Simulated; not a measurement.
# Zone-centre modes in NbN

Theory: DFT PBE, scalar-relativistic, plane waves, PAW. The runs took a 420 eV cutoff, a Γ-centred 18×18×4 mesh and Gaussian smearing (0.15 eV). No spin polarisation.

Reference structure (relaxed at this level; this form isn't the usual structure):

```xyz
8
Lattice="2.9883 0.0000 0.0000 -1.4942 2.5879 0.0000 0.0000 0.0000 11.2760" Properties=species:S:1:pos:R:3 pbc="T T T"
Nb    1.4942    0.8626    9.8995
Nb    0.0000    1.7253    1.3766
Nb    0.0000    1.7253    4.2614
Nb    1.4942    0.8626    7.0146
N     0.0000    0.0000    0.0000
N     0.0000    0.0000    5.6380
N     1.4942    0.8626    2.8190
N     0.0000    1.7253    8.4570
```

Harmonic modes by finite displacements of 0.02 Å, without the LO–TO term.

Task: At this geometry, is the structure stable against these modes?

Result: Yes: no mode is imaginary beyond 10 cm⁻¹, and only the three translations lie near zero.

Task: List the wavenumbers in cm⁻¹.

Result: 0, 0, 0, 111, 111, 128, 128, 176, 176, 197, 234, 306, 405, 405, 406, 406, 428, 450, 450, 479, 480, 480, 542, 560.

Cost: 1 run of about 15 core-minutes, on Intel Xeon Processor @ 2.50GHz (Skylake/Cascade Lake) (shared hosts).